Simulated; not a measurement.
**Ti2Ga3: energy from the work of forces and stress**

```
Ti Ga
1.0
     6.28400    0.00000    0.00000
     0.00000    6.28400    0.00000
     0.00000    0.00000    4.01000
Ti Ga
4 6
Direct
  0.30900 0.12500 0.50000
  0.87500 0.30900 0.50000
  0.69100 0.87500 0.50000
  0.12500 0.69100 0.50000
  0.00000 0.00000 0.00000
  0.50000 0.50000 0.50000
  0.18600 0.39100 0.00000
  0.60900 0.18600 0.00000
  0.81400 0.60900 0.00000
  0.39100 0.81400 0.00000
```

Method: DFT PBE, scalar-relativistic, plane waves, PAW.

Plane waves to 420 eV, a k mesh through Γ of 6×6×10 on the computed 10-atom cell and Gaussian smearing (0.10 eV); no spin polarisation.

At the start the stress (GPa, compression positive, xx yy zz yz xz xy) is 0.46 0.46 -0.08 0.00 0.00 0.00 and the forces (eV/Å) are Ti1 (-0.26, 0.03, 0.00); Ti2 (-0.03, -0.26, 0.00); Ti3 (0.26, -0.03, 0.00); Ti4 (0.03, 0.26, 0.00); Ga5 (0.00, 0.00, 0.00); Ga6 (0.00, 0.00, 0.00); Ga7 (-0.10, 0.14, 0.00); Ga8 (-0.14, -0.10, 0.00); Ga9 (0.10, -0.14, 0.00); Ga10 (0.14, 0.10, 0.00). Each variant moves atoms by u and then strains the cell by ε, so an atom ends at (r + u)(1 + ε); shears are tensor components, each standing twice in ε. The starting volume is 158.35 Å³.

Variant 1: strain (xx yy zz yz xz xy, %) -1.34 -1.34 0.16 0.00 0.00 0.00, moves (Å) Ti1 (-0.038, 0.210, 0.000); Ti2 (-0.210, -0.038, 0.000); Ti3 (0.038, -0.210, 0.000); Ti4 (0.210, 0.038, 0.000); Ga7 (-0.082, -0.322, 0.000); Ga8 (0.322, -0.082, 0.000); Ga9 (0.082, 0.322, 0.000); Ga10 (-0.322, 0.082, 0.000). There the stress is 14.19 14.19 13.24 0.00 0.00 0.00 GPa and the forces (eV/Å) are Ti1 (0.85, -2.73, 0.00); Ti2 (2.73, 0.85, 0.00); Ti3 (-0.85, 2.73, 0.00); Ti4 (-2.73, -0.85, 0.00); Ga5 (0.00, 0.00, 0.00); Ga6 (0.00, 0.00, 0.00); Ga7 (-0.38, 3.55, 0.00); Ga8 (-3.55, -0.38, 0.00); Ga9 (0.38, -3.55, 0.00); Ga10 (3.55, 0.38, 0.00).

Variant 2: strain (xx yy zz yz xz xy, %) -0.76 -0.76 0.74 0.00 0.00 0.00, moves (Å) Ti1 (-0.009, -0.021, 0.000); Ti2 (0.021, -0.009, 0.000); Ti3 (0.009, 0.021, 0.000); Ti4 (-0.021, 0.009, 0.000); Ga7 (0.084, -0.039, 0.000); Ga8 (0.039, 0.084, 0.000); Ga9 (-0.084, 0.039, 0.000); Ga10 (-0.039, -0.084, 0.000). There the stress is 1.64 1.64 0.01 0.00 0.00 0.00 GPa and the forces (eV/Å) are Ti1 (0.00, -0.01, 0.00); Ti2 (0.01, 0.00, 0.00); Ti3 (0.00, 0.01, 0.00); Ti4 (-0.01, 0.00, 0.00); Ga5 (0.00, 0.00, 0.00); Ga6 (0.00, 0.00, 0.00); Ga7 (-0.63, 0.42, 0.00); Ga8 (-0.42, -0.63, 0.00); Ga9 (0.63, -0.42, 0.00); Ga10 (0.42, 0.63, 0.00).

Variant 3: strain (xx yy zz yz xz xy, %) -4.13 -4.13 -1.14 0.00 0.00 0.00, moves (Å) Ti1 (0.058, 0.119, 0.000); Ti2 (-0.119, 0.058, 0.000); Ti3 (-0.058, -0.119, 0.000); Ti4 (0.119, -0.058, 0.000); Ga7 (0.191, -0.046, 0.000); Ga8 (0.046, 0.191, 0.000); Ga9 (-0.191, 0.046, 0.000); Ga10 (-0.046, -0.191, 0.000). There the stress is 19.29 19.29 15.62 0.00 0.00 0.00 GPa and the forces (eV/Å) are Ti1 (-0.84, -2.45, 0.00); Ti2 (2.45, -0.84, 0.00); Ti3 (0.84, 2.45, 0.00); Ti4 (-2.45, 0.84, 0.00); Ga5 (0.00, 0.00, 0.00); Ga6 (0.00, 0.00, 0.00); Ga7 (-2.02, 0.57, 0.00); Ga8 (-0.57, -2.02, 0.00); Ga9 (2.02, -0.57, 0.00); Ga10 (0.57, 2.02, 0.00).

**Question.** Estimate each change of free energy from forces and stresses by the trapezoid rule along the path (r + tu)(1 + tε), t from 0 to 1, and compare with the computed change.

**Answer.** The derivative of the energy along the path is −F·u(1 + tε) for the atoms and −V σ(1 + tε)⁻¹ : ε for the cell, with F, σ and V taken at t (σ positive in compression; 1 eV/Å³ = 160.2 GPa). Averaging t = 0 and t = 1 gives, in meV per atom:
```csv
variant,work on atoms,work on cell,sum,computed
1,343.2,18.1,361.3,331.3
2,16.2,1.6,17.8,18.0
3,151.5,84.6,236.1,216.5
```

The rule is exact for a quadratic energy surface and overshoots a term ct³ by c/2, so the difference between the last two columns measures the net anharmonic part along the path (terms of opposite sign can cancel, and the finite basis adds a little): 1 to 9 % here.

Cost: 4 runs of about 5.3 core-minutes in all, on Arm Neoverse V1 (shared hosts).